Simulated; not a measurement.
**AlAs: what symmetry allows forces and stress to be**

```
CELL_PARAMETERS angstrom
3.72582 0.00000 0.00000
-1.86291 3.22665 0.00000
0.00000 0.00000 5.72205
ATOMIC_POSITIONS crystal
Al 0.00000 0.00000 0.47498
Al 0.00000 0.00000 0.97498
As 0.66667 0.33333 0.77502
As 0.33333 0.66667 0.27502
```

All numbers below come from DFT PBEsol, scalar-relativistic, plane waves, PAW.

Cutoff 420 eV; k points 12×12×6 on the computed 4-atom cell (Γ-centred); Gaussian smearing, width 0.10 eV; no spin polarisation.

This distorted cell has space group P6_3mc, with 12 operations.

Without a calculation: in which directions can each atom feel a force?

A force must be left unchanged by every operation that keeps its atom in place, so it lies in the space that those operations leave fixed. Atoms that the group maps onto each other feel forces of one size.
```
atom site symmetry operations at the site equivalent to atom allowed force (Cartesian)
 Al1            3m.                       6                   1   along (0.00, 0.00, 1.00)
 Al2            3m.                       6                   1   along (0.00, 0.00, 1.00)
 As3            3m.                       6                   3   along (0.00, 0.00, 1.00)
 As4            3m.                       6                   3   along (0.00, 0.00, 1.00)
```

That leaves 2 independent force components of 12, tied by 1 condition that the forces sum to zero, so 1 remains. A relaxation in this cell that keeps the symmetry moves the atoms in these directions alone.

And the stress tensor?

It must be invariant under the point group, which leaves 2 independent components: yz, xz, xy vanish; xx = yy.

Do the computed values obey this?

Yes. Forces (eV/Å):
```
Al1  0.000  0.000  0.923
Al2  0.000  0.000  0.923
As3  0.000  0.000 -0.923
As4  0.000  0.000 -0.923
```

Stress (GPa, compression positive, xx yy zz yz xz xy): 7.10 7.10 9.73 0.00 0.00 0.00. The program imposes the same operations on density, forces and stress, so this confirms the analysis and is no independent test of the calculation.

This form isn't the usual stable structure of the compound.

Time and hardware: the PBEsol single point behind this (4 atoms in its input) took 20 s of wall time on one thread (processor not recorded). Launch command: `dft run input.yaml --threads 1 --pin off --max-ram 1331MiB --backend cpu --events-out ev --progress --plain --runs-dir out`. The program was a development build.
